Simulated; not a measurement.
## Piezoelectric response of BiTeBr in the P3m1 structure (computed with an electronic-structure code)

Space group P3m1 (No. 156), 3 atoms in the cell of the first input below: a = 4.262 Å, b = 4.262 Å, c = 6.570 Å, α = 90.00°, β = 90.00°, γ = 120.00°.

The structure comes from the Materials Project database of computed cells (whether it is a measured phase wasn't checked), relaxed without spin–orbit coupling to zero pressure (pressure 0.0 GPa with this functional, without spin–orbit coupling). Functional: PBEsol.

Input:

```yaml
crystal:
  lattice:
    - [4.2616866989, 0.0, 0.0]
    - [-2.1308433494, 3.6907289442, 0.0]
    - [0.0, 0.0, 6.5704843894]
  atoms:
    - { symbol: Bi, position: [0.0, 0.0, 0.0056877256] }
    - { symbol: Br, position: [0.6666666667, 0.3333333333, 0.7235962605] }
    - { symbol: Te, position: [0.3333333333, 0.6666666667, 0.2707160139] }
basis:
  ecutwfc: 420
  ecutrho_ratio: 4
kpoints:
  mp_grid: { grid: [10, 10, 6] }
hamiltonian:
  xc: pbesol
scf:
  occupations: { method: fixed }
output:
  forces: true
  stress: true
  eigenvalues: true
  polarization: {}
elastic:
  mode: relaxed_ion
  stencil: two_point
```

```bash
dft run input.yaml --threads 4 --pin off --max-ram 8192MiB --backend cpu --events-out ev --progress --plain --runs-dir out
```

Time: 6.4 min on 4 threads of Arm Neoverse V1, on a shared host, peak memory 0.86 GiB.

Elastic constants with relaxed ions (GPa, engineering shears):

```json
{"": "xx", "xx": "49.0", "yy": "13.5", "zz": "8.3", "yz": "-3.9", "xz": "0.0", "xy": "0.0"}
{"": "yy", "xx": "13.5", "yy": "49.0", "zz": "8.3", "yz": "3.9", "xz": "0.0", "xy": "0.0"}
{"": "zz", "xx": "8.3", "yy": "8.3", "zz": "16.9", "yz": "0.0", "xz": "0.0", "xy": "0.0"}
{"": "yz", "xx": "-3.9", "yy": "3.9", "zz": "0.0", "yz": "7.5", "xz": "0.0", "xy": "0.0"}
{"": "xz", "xx": "0.0", "yy": "0.0", "zz": "0.0", "yz": "0.0", "xz": "7.5", "xy": "-3.9"}
{"": "xy", "xx": "0.0", "yy": "0.0", "zz": "0.0", "yz": "0.0", "xz": "-3.9", "xy": "17.8"}
```

Proper piezoelectric stress tensor e (C/m²):

```
       xx      yy      zz      yz      xz     xy
x   0.000   0.000   0.000   0.000  -0.040  0.183
y   0.183  -0.183   0.000  -0.040   0.000  0.000
z  -0.294  -0.294  -0.462   0.000   0.000  0.000
```

Signs follow the polarity of the cell as typed: the inverted crystal has all signs reversed.

Which piezoelectric strain constant d is largest in size (symmetry may tie others with it)?

d = e C⁻¹ gives d(z; zz) = -26.0 pC/N.

|  | xx | yy | zz | yz | xz | xy |
| --- | --- | --- | --- | --- | --- | --- |
| x | 0.0 | 0.0 | 0.0 | 0.0 | 0.1 | 10.3 |
| y | 5.2 | -5.2 | 0.0 | 0.1 | 0.0 | 0.0 |
| z | -1.3 | -1.3 | -26.0 | 0.0 | 0.0 | 0.0 |

Caveats: no phonons were computed, so distortions that enlarge the cell are untested, and the real phase may be another, perhaps a centrosymmetric one without piezoelectricity; no spin-orbit coupling, which matters for these elements; one direction is soft, so d depends strongly on the cell and, in layered crystals, on dispersion forces that the functional lacks.

The large longitudinal response along z owes more to mechanical compliance than to an exceptional piezoelectric stress coefficient. The zz stiffness is only 16.9 GPa, against 49.0 GPa in the plane, so a modest e(z; zz) of -0.462 C/m² becomes a d of -26.0 pC/N. Weak bonding between the Te–Bi–Br layers probably explains this softness, though the treatment of dispersion may also contribute.

The small transverse constant, -1.3 pC/N, doesn't mean that polarization is insensitive to in-plane strain: e(z; xx) is -0.294 C/m². Under in-plane stress, the direct contribution is largely offset by the accompanying Poisson contraction along z. A similar cancellation, through the elastic coupling of the two shears, leaves d(x; xz) near zero. Both small constants are therefore delicate differences, and even their signs are less secure than the dominance of the zz response. Without a separation into clamped-ion and internal-displacement parts, the tensor doesn't show whether electronic redistribution or relative motion of the Bi, Te and Br sublattices governs the coupling.
